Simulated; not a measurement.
Crystal: SiO2.

```
Si O
1.0
     5.06907    0.00000    0.00000
    -2.53454    4.38995    0.00000
     0.00000    0.00000    8.55849
Si O
4 8
Direct
  0.33333 0.66667 0.43713
  0.33333 0.66667 0.06287
  0.66667 0.33333 0.56287
  0.66667 0.33333 0.93713
  0.42126 0.00000 0.00000
  0.33333 0.66667 0.25000
  0.66667 0.33333 0.75000
  0.00000 0.57874 0.50000
  0.57874 0.57874 0.00000
  0.57874 0.00000 0.50000
  0.42126 0.42126 0.50000
  0.00000 0.42126 0.00000
```

The cell comes from a database or a generator and needn't be the stable form of this composition.

* Program: an electronic-structure code
* Task: relaxation of cell and atoms
* Functional: PBE
* Dispersion: D3(BJ)
* Potentials or basis: built-in PAW
* Cutoff: 420 eV (not typed: the program's choice for these potentials)
* k mesh: 6 × 6 × 3
* Occupations: fermi-dirac, width 0.05 eV
* Spin: no spin polarisation

At the start: volume 15.87 Å³/atom.

Task: How do energy, volume and symmetry change on relaxing?

Result: It ends after 9 steps and the volume is 15.64 Å³/atom (-1.5 %); space group P6_322 (No. 182, to 0.05 Å).

The path:
```tsv
step	energy change (eV)	largest force (eV/Å)	volume (Å³)
1	0.0000	0.2564	190.45
2	-0.0189	0.1776	191.89
3	-0.0271	0.0790	193.39
4	-0.0304	0.0614	193.27
5	-0.0529	0.0410	190.76
6	-0.0669	0.0057	188.21
7	-0.0615	0.0052	188.21
8	-0.0635	0.0014	187.63
9	-0.0615	0.0013	187.63
```

Final structure:
```
CELL_PARAMETERS angstrom
5.01462 0.00000 0.00000
-2.50731 4.34279 0.00000
0.00000 0.00000 8.61566
ATOMIC_POSITIONS crystal
Si 0.33333 0.66667 0.43703
Si 0.33333 0.66667 0.06297
Si 0.66667 0.33333 0.56297
Si 0.66667 0.33333 0.93703
O 0.40113 0.00000 0.00000
O 0.33333 0.66667 0.25000
O 0.66667 0.33333 0.75000
O 0.00000 0.59887 0.50000
O 0.59887 0.59887 0.00000
O 0.59887 0.00000 0.50000
O 0.40113 0.40113 0.50000
O 0.00000 0.40113 0.00000
```

Caveat: the plane-wave basis is chosen anew once the cell has moved, so the energies of steps on either side of that aren't comparable; the pressure holds a Pulay correction of +0.5 GPa for the finite cutoff.

Run time: the PBE+D3(BJ) cell relaxation behind this (12 atoms in its input) needed 26 s of wall time on 4 threads of Arm Neoverse V1, with a peak memory of 0.52 GiB. Command: `dft run input.yaml --threads 4 --pin off --max-ram 11264MiB --backend cpu --events-out ev --progress --plain --runs-dir out`. The host was shared with other jobs. The program was a development build.
